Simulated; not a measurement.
Calculated electric field gradients for CaWO4

The cell is a structure deposited in the COD (listed for 3.1 GPa) whose atoms were relaxed with PBE, the cell held.

```cif
data_CaWO4
_symmetry_space_group_name_H-M 'I4_1/a:1'
_symmetry_Int_Tables_number 88
_cell_length_a 5.1740
_cell_length_b 5.1740
_cell_length_c 11.1970
_cell_angle_alpha 90.000
_cell_angle_beta 90.000
_cell_angle_gamma 90.000
loop_
_atom_site_label
_atom_site_type_symbol
_atom_site_symmetry_multiplicity
_atom_site_Wyckoff_symbol
_atom_site_fract_x
_atom_site_fract_y
_atom_site_fract_z
Ca Ca 4 a 0.0000 0.5000 0.2500
W W 4 b 0.5000 0.0000 0.2500
O O 16 f 0.6598 0.7570 0.3375
```

One atom of each set is listed; the run and its k-mesh use a cell of 12 atoms with edges of 6.69, 6.69, 6.69 Å.

Computed with an electronic-structure code: DFT, PBE, plane waves and PAW, scalar-relativistic, 420 eV cutoff, Γ-centred 6×6×6 k-points, Fermi–Dirac smearing 0.02 eV.

Conventions: |V_zz| ≥ |V_yy| ≥ |V_xx|, η = (V_xx − V_yy)/V_zz, C_Q = eQV_zz/h.

Ca-43: I = 7/2, Q = -40.80 mb; ¹⁷O: I = 5/2, Q = -25.58 mb. Quadrupole moments are those of Pyykkö's year-2017 table.

```tsv
site	atoms	first shell	V_zz (10²¹ V/m²)	η	C_Q (MHz)
Ca	2	8 O at 2.40–2.41 Å	-1.20	0.00	1.18
W	2	4 O at 1.80 Å; also 4 O at 2.83 Å	14.90	0.00	–
O	8	1 W at 1.80 Å; also 2 Ca at 2.40–2.41 Å, 1 W at 2.83 Å	2.26	0.46	-1.40
```

An axis of threefold or higher order runs through Ca and W, so V_zz lies along it and η is zero. At O V_zz points along its bond to W (within 6°).

W has no stable isotope with a ground-state quadrupole moment in the table, so no C_Q is given.

At this cell the PBE pressure is 7 GPa, so with PBE the cell would grow if it were relaxed. Without spin–orbit coupling the gradients at and beside W can be off by some per cent, at some sites by more.

The relaxation (5 steps) took 76 s of wall time (77 s of CPU time) and 0.6 GiB at its peak, on 1 thread of Arm Neoverse V1 (aarch64; 8 cores open to the job, memory cap 2.5 GiB, no GPU), a shared host with a load of 0.3 a core.
